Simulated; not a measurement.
**CaMg₂H₂₄Cl₆O₁₂: field gradients at two levels of theory**

Cell: a Materials Project structure (computed, not necessarily an observed phase).

Space group R-3:H (No. 148); a = 10.2531, c = 17.7717 Å, γ = 120.00°.

| site | Wyckoff | site symmetry | x | y | z |
| --- | --- | --- | --- | --- | --- |
| Ca | 3a | -3. | 0.0000 | 0.0000 | 0.0000 |
| Mg | 6c | 3. | 0.0000 | 0.0000 | 0.6773 |
| H4 | 18f | 1 | 0.0402 | 0.1853 | 0.7960 |
| H10 | 18f | 1 | 0.1795 | 0.2762 | 0.7416 |
| H16 | 18f | 1 | 0.0114 | 0.7917 | 0.5825 |
| H22 | 18f | 1 | 0.8433 | 0.7631 | 0.5818 |
| Cl | 18f | 1 | 0.2648 | 0.8477 | 0.5721 |
| O34 | 18f | 1 | 0.0756 | 0.1900 | 0.7439 |
| O40 | 18f | 1 | 0.9395 | 0.8126 | 0.6085 |

One atom of each set is listed; the run and its k-mesh use a cell of 45 atoms with edges of 8.37, 8.37, 8.37 Å.

First run. Level of theory: DFT, PBE, plane waves and PAW, scalar-relativistic, 420 eV cutoff, Γ-centred 3×3×3 k-points, Fermi–Dirac smearing 0.02 eV.

```csv
site,V_zz (10²¹ V/m²),η
Ca,-0.24,0.00
Mg,-0.36,0.00
H4,3.47,0.14
H10,3.48,0.13
H16,3.76,0.13
H22,3.91,0.12
Cl,-2.19,0.82
O34,-14.86,0.71
O40,-16.17,0.71
```

Second run. The same atoms and settings, except that the functional is r2SCAN and the cutoff is 500 eV.

Task: What does the second run give?

Result: 

| site | V_zz | η | change of V_zz |
| --- | --- | --- | --- |
| Ca | -0.25 | 0.00 | -0.01 |
| Mg | -0.33 | 0.00 | +0.03 |
| H4 | 3.38 | 0.14 | -0.09 |
| H10 | 3.38 | 0.14 | -0.10 |
| H16 | 3.66 | 0.14 | -0.10 |
| H22 | 3.83 | 0.13 | -0.08 |
| Cl | -1.95 | 0.89 | +0.24 |
| O34 | -15.16 | 0.72 | -0.30 |
| O40 | -16.50 | 0.71 | -0.33 |

The largest change of V_zz is on O40, from -16.17 to -16.50. In per cent, |V_zz| changes by -3 to -2 on H, -11 on Cl, +2 on O (all sites that start above 0.5).

The lattice is static: at room temperature water may turn and average the couplings of its hydrogen.
For the second run: The largest force is 0.6 eV/Å, so the atoms aren't at the calculated equilibrium and relaxing them would move these values.

Of two timed runs behind this (inputs of 45 atoms), the shorter took 46 s of wall time and the longer 96 s, on one thread of Arm Neoverse V2. Launch command: `dft run input.yaml --threads 1 --pin off --max-ram 2560MiB --backend cpu --events-out ev --progress --plain --runs-dir out`. The hosts were shared, so the times are rough. The program was a development build.
